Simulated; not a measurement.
## MnNi3: equation of state with r2SCAN

MnNi3:

```
Ni Mn
1.0
     3.59300    0.00000    0.00000
     0.00000    3.59300    0.00000
     0.00000    0.00000    3.59300
Ni Mn
3 1
Direct
  0.50000 0.50000 0.00000
  0.50000 0.00000 0.50000
  0.00000 0.50000 0.50000
  0.00000 0.00000 0.00000
```

```json
{"Program": "unnamed code", "Task": "equation of state", "Functional": "r2SCAN", "Potentials or basis": "built-in PAW", "Cutoff": "500 eV", "Density cutoff": "2000 eV", "k mesh": "7 × 7 × 7", "Occupations": "fermi-dirac, width 0.05 eV", "Spin": "collinear spin, ferromagnetic start", "Starting moments": "[1.0, 1.0, 1.0, 4.0] μB"}
```

```json
{
 "Equilibrium volume": "11.15 Å³/atom",
 "Bulk modulus": "180 GPa",
 "Pressure derivative of the bulk modulus": "4.5 (rough: it moves with the points fitted)"
}
```

Energy against volume, from the lowest point:
| volume (Å³/atom) | energy (meV/atom) |
| --- | --- |
| 10.900 | 3.33 |
| 11.132 | 0.00 |
| 11.364 | 2.23 |
| 11.596 | 9.32 |
| 11.828 | 20.71 |
| 12.060 | 35.98 |
| 12.292 | 54.78 |

All runs of the series together: 2.6 min on 2 threads of Intel(R) Xeon(R) Processor @ 2.70GHz, with other jobs on the host.

Caveat: the magnetic or orbital state may not be the lowest; the PAW data sets were made with another functional, which shifts forces and pressure a little.
